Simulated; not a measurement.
Zr3O: computed properties

Level of theory: DFT r2SCAN, scalar-relativistic, plane waves, PAW.

Cutoff 500 eV; k points 6×6×6 on the computed 16-atom cell (Γ-centred); Gaussian smearing, width 0.10 eV; no spin polarisation.

The structure is relaxed at this level of theory with its symmetry kept. Whether it is the stable form of this composition wasn't checked.

```
Zr O
1.0
     2.82725    1.63232   10.38655
    -2.82725    1.63232   10.38655
     0.00000   -3.26463   10.38655
Zr O
12 4
Cartesian
  -0.9618 1.6658 15.5798
  -0.9618 -1.6658 15.5798
  0.9605 -1.6738 12.9750
  -0.9684 -1.5874 10.3866
  -0.8905 1.6323 10.3866
  -1.9299 -0.0051 18.1847
  1.8589 -0.0449 10.3866
  0.9605 1.6738 18.1847
  0.9693 1.6688 12.9750
  1.9235 0.0000 15.5798
  0.9693 -1.6688 18.1847
  -1.9299 0.0051 12.9750
  0.0000 0.0000 9.0843
  0.0000 0.0000 3.9003
  0.0000 0.0000 22.0753
  0.0000 0.0000 27.2594
```

```
Space group                                                       : R32 (No. 155)
Volume per atom                                                   : 17.98 Å³
Formation energy from the elements' standard states (uncorrected) : -1.529 eV/atom
Generalised Kohn–Sham band gap                                    : none (metal)
Density of states at the Fermi level                              : 3.96 states/eV per cell
Löwdin character within 0.5 eV of the Fermi level                 : Zr 4d 90 %
```

Cost: 1 run of about 31 core-minutes, on Intel Xeon Processor @ 2.50GHz (Skylake/Cascade Lake) (shared hosts).